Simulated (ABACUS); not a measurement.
# CdSe (Cadmoselite) (P6_3mc) in ABACUS: further runs

Runs on CdSe (Cadmoselite). Level: PW91. Tasks: equation of state.

Program: ABACUS 3.10.1. These are calculated values, not measurements. Logs are shortened: lines on timing, memory, paths and dates and some standing lists are left out, and cuts for length are marked.

## 1. The crystal as given

The structure is hexagonal, space group P6_3mc (No. 186). Conventional cell: a = 4.300 Å, b = 4.300 Å, c = 7.020 Å, α = 90.00°, β = 90.00°, γ = 120.00°. Around Cd (site symmetry 3m) lie 4 Se at 2.61 to 2.70 Å. Se (site symmetry 3m) has 4 Cd at 2.61 to 2.70 Å as nearest neighbours.

## 2. Equation of state, PW91, 26.42 Å³/atom (volume scaled by 0.94)

run_abacus.py

```python
"""ABACUS run from a structure file: ASE reads it, the script writes STRU, KPT and INPUT."""
import re
import subprocess
from ase.io import read
from ase.units import Bohr

atoms = read("POSCAR")
atoms = atoms[(-atoms.numbers).argsort(kind="stable")]  # ABACUS lists atoms element by element
pseudo = {'Cd': 'Cd.upf', 'Se': 'Se.upf'}
orbital = {'Cd': 'Cd_confined-atom_7au_3s2p2d1f.orb', 'Se': 'Se_confined-atom_7au_2s2p2d.orb'}
magmoms = None
kmesh = [5, 5, 3]
params = {
    'suffix': 'CdSe',
    'calculation': 'scf',
    'basis_type': 'lcao',
    'pseudo_dir': './',
    'orbital_dir': './',
    'symmetry': 1,
    'dft_functional': 'GGA_X_PW91+GGA_C_PW91',
    'ecutwfc': 103,
    'pseudo_rcut': 7,
    'nspin': 1,
    'nbands': 44,
    'ks_solver': 'genelpa',
    'smearing_method': 'fd',
    'smearing_sigma': 0.00367493,
    'scf_thr': 1e-07,
    'scf_nmax': 100,
    'mixing_type': 'broyden',
    'mixing_beta': 0.7,
    'cal_force': 1,
    'cal_stress': 1,
    'out_mul': 1,
}

symbols = atoms.get_chemical_symbols()
elements = list(dict.fromkeys(symbols))
lines = ["ATOMIC_SPECIES"] + [f"{e} {atoms.get_masses()[symbols.index(e)]:.4f} {pseudo[e]}" for e in elements]
if orbital:
    lines += ["", "NUMERICAL_ORBITAL"] + [orbital[e] for e in elements]
lines += ["", "LATTICE_CONSTANT", f"{1 / Bohr:.10f}", "", "LATTICE_VECTORS"]
lines += [" ".join(f"{x:.10f}" for x in v) for v in atoms.cell]
lines += ["", "ATOMIC_POSITIONS", "Direct"]
for e in elements:
    lines += ["", e, "0.0", str(symbols.count(e))]
    for i, p in enumerate(atoms.get_scaled_positions(wrap=False)):
        if symbols[i] == e:
            mag = "" if magmoms is None else " mag " + " ".join(str(x) for x in (magmoms[i] if isinstance(magmoms[i], list) else [magmoms[i]]))
            lines.append(" ".join(f"{x:.10f}" for x in p) + " 1 1 1" + mag)
open("STRU", "w").write("\n".join(lines) + "\n")
open("KPT", "w").write("K_POINTS\n0\nGamma\n%d %d %d 0 0 0\n" % tuple(kmesh))
open("INPUT", "w").write("INPUT_PARAMETERS\n" + "".join(f"{k:<20s}{v}\n" for k, v in params.items()))

done = subprocess.run(['mpirun', '-np', '4', 'abacus'])
if done.returncode:
    raise SystemExit(done.returncode)
log = open("OUT.CdSe/running_scf.log").read()
print("final energy (eV):", re.findall(r"FINAL_ETOT_IS (\S+)", log))
```

POSCAR

```
CdSe
1.0
    4.2122202675      0.0000000000      0.0000000000
   -2.1061101337      3.6478897580      0.0000000000
    0.0000000000      0.0000000000      6.8766944832
Cd Se
2 2
Direct
    0.6666666667      0.3333333333      0.5000000000
    0.3333333333      0.6666666667      0.0000000000
    0.6666666667      0.3333333333      0.8850000000
    0.3333333333      0.6666666667      0.3850000000
```

Potentials or basis: PseudoDojo NC SR 0.4.1 PBE standard, DZP LCAO (the cutoffs set its grid).

The run is started by

```
$ OMP_NUM_THREADS=1 python run_abacus.py > log
```

running log:

```text
ABACUS v3.10.1

               Atomic-orbital Based Ab-initio Computation at UStc

 ------------------------------------------------------------------------------------

 READING GENERAL INFORMATION
                           global_out_dir = OUT.CdSe/
                           global_in_card = INPUT
                               pseudo_dir = ./
                              orbital_dir = ./
                                    DSIZE = 4
                                    GSIZE = 1

 READING UNITCELL INFORMATION
                                    ntype = 2
                  lattice constant (Bohr) = 1.88973
              lattice constant (Angstrom) = 1

 READING ATOM TYPE 1
                               atom label = Cd
                      L=0, number of zeta = 3
                      L=1, number of zeta = 2
                      L=2, number of zeta = 2
                      L=3, number of zeta = 1
             number of atom for this type = 2

 READING ATOM TYPE 2
                               atom label = Se
                      L=0, number of zeta = 2
                      L=1, number of zeta = 2
                      L=2, number of zeta = 2
             number of atom for this type = 2

                        TOTAL ATOM NUMBER = 4
DIRECT COORDINATES
    atom                   x                   y                   z     mag                  vx                  vy                  vz
taud_Cd1            0.6666666667        0.3333333333        0.5000000000  0.0000        0.0000000000        0.0000000000        0.0000000000
taud_Cd2            0.3333333333        0.6666666667        0.0000000000  0.0000        0.0000000000        0.0000000000        0.0000000000
taud_Se1            0.6666666667        0.3333333333        0.8850000000  0.0000        0.0000000000        0.0000000000        0.0000000000
taud_Se2            0.3333333333        0.6666666667        0.3850000000  0.0000        0.0000000000        0.0000000000        0.0000000000

                          Volume (Bohr^3) = 713.065
                             Volume (A^3) = 105.665

 Lattice vectors: (Cartesian coordinate: in unit of a_0)
             +4.21222                  +0                  +0
             -2.10611            +3.64789                  +0
                   +0                  +0            +6.87669
 Reciprocal vectors: (Cartesian coordinate: in unit of 2 pi/a_0)
            +0.237404           +0.137066                  -0
                   -0           +0.274131                  -0
                   +0                  -0           +0.145419
 The esolver type has been set to : ksdft_lcao

                PAO radial cut off (Bohr) = 7

 Read in pseudopotential file is Cd.upf
                     pseudopotential type = NC
          exchange-correlation functional = PBE
                 nonlocal core correction = 1
                        valence electrons = 20
                                     lmax = 2
                           number of zeta = 4
                     number of projectors = 6
                           L of projector = 0
                           L of projector = 0
                           L of projector = 1
                           L of projector = 1
                           L of projector = 2
                           L of projector = 2
 XC functional updated to : GGA_X_PW91+GGA_C_PW91
          exchange-correlation functional = GGA_X_PW91+GGA_C_PW91
                PAO radial cut off (Bohr) = 7

 Read in pseudopotential file is Se.upf
                     pseudopotential type = NC
          exchange-correlation functional = PBE
                 nonlocal core correction = 1
                        valence electrons = 16
                                     lmax = 2
                           number of zeta = 3
                     number of projectors = 6
                           L of projector = 0
                           L of projector = 0
                           L of projector = 1
                           L of projector = 1
                           L of projector = 2
                           L of projector = 2
 XC functional updated to : GGA_X_PW91+GGA_C_PW91
          exchange-correlation functional = GGA_X_PW91+GGA_C_PW91
     initial pseudo atomic orbital number = 38

 SETUP THE ELECTRONS NUMBER
            electron number of element Cd = 20
      total electron number of element Cd = 40
            electron number of element Se = 16
      total electron number of element Se = 32
            AUTOSET number of electrons:  = 72
                           occupied bands = 36
                                   NLOCAL = 88
                                   NBANDS = 44
                                   NBANDS = 44
                                   NLOCAL = 88

[... 86 lines left out ...]
                   Input type of k points = Monkhorst-Pack(Gamma)
                                   nkstot = 75
                       right hand lattice = 1
(for reciprocal lattice: )
                             BRAVAIS TYPE = 4
                     BRAVAIS LATTICE NAME = 04. Hexagonal cell
                                    ibrav = 4
                       right hand lattice = 1
(for k-lattice: )
                             BRAVAIS TYPE = 4
                     BRAVAIS LATTICE NAME = 04. Hexagonal cell
                                    ibrav = 4
                       right hand lattice = 1
                        ROTATION MATRICES = 24
                               nkstot_ibz = 10
K-POINTS REDUCTION ACCORDING TO SYMMETRY
     IBZ    DIRECT_X    DIRECT_Y    DIRECT_Z  WEIGHT  ibz2bz
       1  0.00000000  0.00000000  0.00000000  0.0133       0
       2 -0.20000000  0.20000000  0.00000000  0.0800       1
       3 -0.40000000  0.40000000  0.00000000  0.0800       2
       4 -0.20000000  0.40000000  0.00000000  0.0800       6
       5  0.40000000  0.40000000  0.00000000  0.0800       7
       6  0.00000000  0.00000000  0.33333333  0.0267      25
       7 -0.20000000  0.20000000  0.33333333  0.1600      26
       8 -0.40000000  0.40000000  0.33333333  0.1600      27
       9 -0.20000000  0.40000000  0.33333333  0.1600      31
      10  0.40000000  0.40000000  0.33333333  0.1600      32

                               nkstot now = 10
[... K-POINTS DIRECT COORDINATES: 10 rows ...]

           k-point number in this process = 10
       minimum distributed K point number = 10
[... stars of the k points ...]

[... K-POINTS CARTESIAN COORDINATES: 10 rows ...]

[... K-POINTS DIRECT COORDINATES: 10 rows ...]

 SETUP PLANE WAVES FOR WAVE FUNCTIONS
     energy cutoff for wavefunc (unit:Ry) = 103
              fft grid for wave functions = [ 54, 54, 90 ]
                    number of plane waves = 15267
                         number of sticks = 511

 PARALLEL PW FOR WAVE FUNCTIONS
     PROC   COLUMNS(POT)             PW
        1            127           3815
        2            127           3815
        3            128           3818
        4            129           3819
 --------------- sum -------------------
        4            511          15267

 SET NONLOCAL PSEUDOPOTENTIAL PROJECTORS
 SET NONLOCAL PSEUDOPOTENTIAL PROJECTORS
 max number of nonlocal projetors among all species is 6

 -------------------------------------------
 SELF-CONSISTENT
 -------------------------------------------

 SETUP SEARCHING RADIUS FOR PROGRAM TO SEARCH ADJACENT ATOMS
                  longest orb rcut (Bohr) = 7
   longest nonlocal projector rcut (Bohr) = 1.94
                     search radius (Bohr) = 17.9
              searching radius is (Bohr)) = 17.9
         searching radius unit is (Bohr)) = 1.89
                         PeriodicBoundary = 1
                        Radius(unit:lat0) = 9.46
                                   glayer = [ 4, 4, 3 ]
                             glayer_minus = [ 3, 3, 2 ]

Find the coordinate range of the input atom(unit:lat0).
                                  min_tau = [ -19, -9.73, -13.8 ]
                                  max_tau = [ 21.1, 13.4, 19.8 ]
                                BoxNumber = [ 7, 7, 5 ]

 SETUP EXTENDED REAL SPACE GRID FOR GRID INTEGRATION
                          real space grid = [ 54, 54, 90 ]
                 big cell numbers in grid = [ 18, 18, 30 ]
             meshcell numbers in big cell = [ 3, 3, 3 ]
                        extended fft grid = [ 19, 19, 17 ]
                dimension of extened grid = [ 57, 57, 65 ]
                            UnitCellTotal = 75
              Atom number in sub-FFT-grid = 4
    Local orbitals number in sub-FFT-grid = 88
                                ParaV.nnr = 43476
                                 init_chg = atomic

 LCAO ALGORITHM --------------- ION=   1  ELEC=   1--------------------------------

 Density error is 0.0337070630465
----------------------------------------------------------
     Energy           Rydberg                 eV
----------------------------------------------------------
 E_KohnSham     -1187.1365206114     -16151.8209842096
 E_Harris       -1187.6200655372     -16158.3999504395
 E_Fermi        0.6510375874         8.8578208002
----------------------------------------------------------
[... 80 lines left out ...]
 Density error is 5.12875691628e-08
----------------------------------------------------------
     Energy           Rydberg                 eV
----------------------------------------------------------
 E_KohnSham     -1187.1862916844     -16152.4981543984
 E_KS(sigma->0) -1187.1862916055     -16152.4981533247
 E_Harris       -1187.1862919169     -16152.4981575612
 E_band         -125.2255681890      -1703.7812626580
 E_one_elec     -763.6839204511      -10390.4527891143
 E_Hartree      395.7460512069       5384.4012574142
 E_xc           -194.7709877625      -2649.9952386587
 E_Ewald        -624.4774345199      -8496.4513818920
 E_entropy(-TS) -0.0000001578        -0.0000021476
 E_descf        0.0000000000         0.0000000000
 E_exx          0.0000000000         0.0000000000
 E_Fermi        0.6772927665         9.2150408392
----------------------------------------------------------

 charge density convergence is achieved
 final etot is -16152.498154 eV
 EFERMI = 9.2150408392 eV

 STATE ENERGY(eV) AND OCCUPATIONS    NSPIN == 1
 1/10 kpoint (Cartesian) = 0.0000 0.0000 0.0000 (3126 pws)
       1       -93.1270      0.0266667
       2       -93.1270      0.0266667
       3       -54.1893      0.0266667
       4       -54.1893      0.0266667
       5       -54.1893      0.0266667
       6       -54.1893      0.0266667
[... 266 lines left out ...]
      43        15.4375    4.77997e-56
      44        15.8197    2.29085e-59

[... levels at 4 further k points ...]

 correction force for each atom along direction 1 is -0.00452944
 correction force for each atom along direction 2 is 0.00286499
 correction force for each atom along direction 3 is 2.75466e-05
------------------------------------------------------------------------------------------
 TOTAL-FORCE (eV/Angstrom)
------------------------------------------------------------------------------------------
                       Cd1         0.0000000000         0.0000000000         0.4069490281
                       Cd2         0.0000000000         0.0000000000         0.4069490281
                       Se1         0.0000000000         0.0000000000        -0.4069490281
                       Se2         0.0000000000         0.0000000000        -0.4069490281
------------------------------------------------------------------------------------------

----------------------------------------------------------------
 TOTAL-STRESS (KBAR)
----------------------------------------------------------------
        89.1154335095        -0.0000000012         0.0000000000
        -0.0000000012        89.1154335091         0.0000000000
         0.0000000000         0.0000000000        55.3263836427
----------------------------------------------------------------
 TOTAL-PRESSURE: 77.852417 KBAR

 --------------------------------------------
 !FINAL_ETOT_IS -16152.4981543984486052 eV
 --------------------------------------------
```

Run time: 5.6 s. Hardware: 4 MPI ranks of Intel Xeon 6975P-C (Granite Rapids), shared host; peak memory 0.52 GiB.

Results:

- Free energy: -16152.4982 eV
- Pressure: 7.8 GPa
- Largest force: 0.407 eV/Å
- Band gap on the k mesh: 1.00 eV, direct
- Mulliken charges: Cd +0.31; Se -0.31 e

Caveat: the atomic orbitals were generated for these runs and aren't a published set; Mulliken charges move with the basis; the potentials were made for another functional, which shifts forces and pressure; the basis of atomic orbitals isn't converged, which shifts pressures, moduli and gaps.

## 3. Equation of state, PW91, 27.54 Å³/atom (volume scaled by 0.98)

run_abacus.py is that of step 2.

POSCAR

```
CdSe
1.0
    4.2711400700      0.0000000000      0.0000000000
   -2.1355700350      3.6989158038      0.0000000000
    0.0000000000      0.0000000000      6.9728844864
Cd Se
2 2
Direct
    0.6666666667      0.3333333333      0.5000000000
    0.3333333333      0.6666666667      0.0000000000
    0.6666666667      0.3333333333      0.8850000000
    0.3333333333      0.6666666667      0.3850000000
```

Potentials or basis: PseudoDojo NC SR 0.4.1 PBE standard, DZP LCAO (the cutoffs set its grid).

The run is started by

```
$ OMP_NUM_THREADS=1 python run_abacus.py > log
```

It took 6.1 s on 4 MPI ranks of Intel Xeon 6975P-C (Granite Rapids), shared host; peak memory 0.52 GiB.

The run converged. Its results:

| Quantity | Value |
| --- | --- |
| Free energy | -16152.6723 eV |
| Pressure | 4.7 GPa |
| Largest force | 0.356 eV/Å |
| Band gap on the k mesh | 0.91 eV, direct |
| Mulliken charges | Cd +0.35; Se -0.35 e |

Caveat: the atomic orbitals were generated for these runs and aren't a published set; Mulliken charges move with the basis; the potentials were made for another functional, which shifts forces and pressure; the basis of atomic orbitals isn't converged, which shifts pressures, moduli and gaps.

## 4. Equation of state, PW91, 28.66 Å³/atom (volume scaled by 1.02)

run_abacus.py is that of step 3.

POSCAR

```
CdSe
1.0
    4.3284776511      0.0000000000      0.0000000000
   -2.1642388256      3.7485716056      0.0000000000
    0.0000000000      0.0000000000      7.0664914211
Cd Se
2 2
Direct
    0.6666666667      0.3333333333      0.5000000000
    0.3333333333      0.6666666667      0.0000000000
    0.6666666667      0.3333333333      0.8850000000
    0.3333333333      0.6666666667      0.3850000000
```

The run is started by

```
$ OMP_NUM_THREADS=1 python run_abacus.py > log
```

Wall time 5.6 s (4 MPI ranks of Intel Xeon 6975P-C (Granite Rapids), shared host); peak memory 0.52 GiB.

Results (log left out):

```yaml
Free_energy: -16152.7693 eV
Pressure: 2.3 GPa
Largest_force: 0.312 eV/Å
Band_gap_on_the_k_mesh: 0.81 eV, direct
Mulliken_charges: Cd +0.39, +0.40; Se -0.40, -0.39 e
```

Caveat: the atomic orbitals were generated for these runs and aren't a published set; Mulliken charges move with the basis; the potentials were made for another functional, which shifts forces and pressure; the basis of atomic orbitals isn't converged, which shifts pressures, moduli and gaps.

## 5. Equation of state, PW91, 29.79 Å³/atom (volume scaled by 1.06)

run_abacus.py is that of step 4.

POSCAR

```
CdSe
1.0
    4.3843351364      0.0000000000      0.0000000000
   -2.1921675682      3.7969456069      0.0000000000
    0.0000000000      0.0000000000      7.1576820134
Cd Se
2 2
Direct
    0.6666666667      0.3333333333      0.5000000000
    0.3333333333      0.6666666667      0.0000000000
    0.6666666667      0.3333333333      0.8850000000
    0.3333333333      0.6666666667      0.3850000000
```

The run is started by

```
$ OMP_NUM_THREADS=1 python run_abacus.py > log
```

It took 6.3 s on 4 MPI ranks of Intel Xeon 6975P-C (Granite Rapids), shared host; peak memory 0.52 GiB.

It converged, with:

- Free energy: -16152.8037 eV
- Pressure: 0.3 GPa
- Largest force: 0.274 eV/Å
- Band gap on the k mesh: 0.70 eV, direct
- Mulliken charges: Cd +0.43; Se -0.43 e

Caveat: the atomic orbitals were generated for these runs and aren't a published set; Mulliken charges move with the basis; the potentials were made for another functional, which shifts forces and pressure; the basis of atomic orbitals isn't converged, which shifts pressures, moduli and gaps.

## 6. Equation of state, PW91

Potentials or basis: PseudoDojo NC SR 0.4.1 PBE standard, DZP LCAO (the cutoffs set its grid).

This step only gathers the single runs of the series.

What came out:

| Property | Result |
| --- | --- |
| Equilibrium volume | 29.95 Å³/atom (rough: see the caveat) |
| Bulk modulus at fixed shape and positions | 47 GPa (rough) |

Energy against volume, from the lowest point:
```tsv
volume (Å³/atom)	energy (meV/atom)
26.416	76.39
27.540	32.84
28.665	8.59
29.789	0.00
```

Caveat: the atomic orbitals were generated for these runs and aren't a published set; the minimum lies near or beyond the end of the volumes run; the cell was scaled at fixed shape and fractional positions, which overstates the stiffness of a crystal with free parameters, most of all of layers and chains; the potentials were made for another functional, which shifts forces and pressure; the basis of atomic orbitals isn't converged, which shifts pressures, moduli and gaps.
